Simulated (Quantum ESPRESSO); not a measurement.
MgSe in Quantum ESPRESSO: the effect of dispersion

MgSe:

```xyz
2
Lattice="0.0000 2.9689 2.9689 2.9689 0.0000 2.9689 2.9689 2.9689 0.0000" Properties=species:S:1:pos:R:3 pbc="T T T"
Se    4.4534    4.4534    4.4534
Mg    0.0000    0.0000    0.0000
```

The cell comes from a database or a generator and needn't be the stable form of this composition.

Alike in all runs:

```yaml
Program: Quantum ESPRESSO 7.5
Task: relaxation of cell and atoms
Functional: PBEsol
Potentials_or_basis: PseudoDojo 0.4.1 SR PBE standard
Cutoff: 1170 eV
Density_cutoff: 4680 eV
k_mesh: 8 × 8 × 8
Occupations: fermi-dirac, width 0.05 eV
Spin: no spin polarisation
```

Each run relaxes the cell or the atoms first.

Problem. One run gave: relaxed volume 25.71 Å³/atom; gap on the mesh 2.59 eV. Which dispersion did it use?
A. D4
B. D3
C. D3(BJ)
D. none
E. rVV10

Solution. A.

| dispersion | relaxed volume (Å³/atom) | gap on the mesh (eV) |
| --- | --- | --- |
| none | 26.17 | 2.52 |
| D3 | 25.44 | 2.64 |
| D3(BJ) | 25.39 | 2.64 |
| D4 | 25.71 | 2.59 |
| rVV10 | 25.50 | 2.48 |

Caveats: the potentials were made for another functional, which shifts forces and pressure; the relaxation stopped at its first step, so nothing moved (some runs); rVV10's parameter b was fitted to another functional (some runs).

A gap of «none» marks a metal or a gap under the smearing width.

Cost: 5 timed runs behind this (inputs of 2 atoms) took 88 s to 5.1 min of wall time each (median 4.9 min), on 2 MPI ranks of AMD EPYC (Zen 3). For example: PBEsol cell relaxation, 88 s; PBEsol+D3 cell relaxation, 4.9 min; PBEsol+D4 cell relaxation, 5 min; PBEsol+D3(BJ) cell relaxation, 5.1 min. The times give a sense of scale, and aren't a controlled comparison. The hosts were shared with other jobs, which can slow a run.
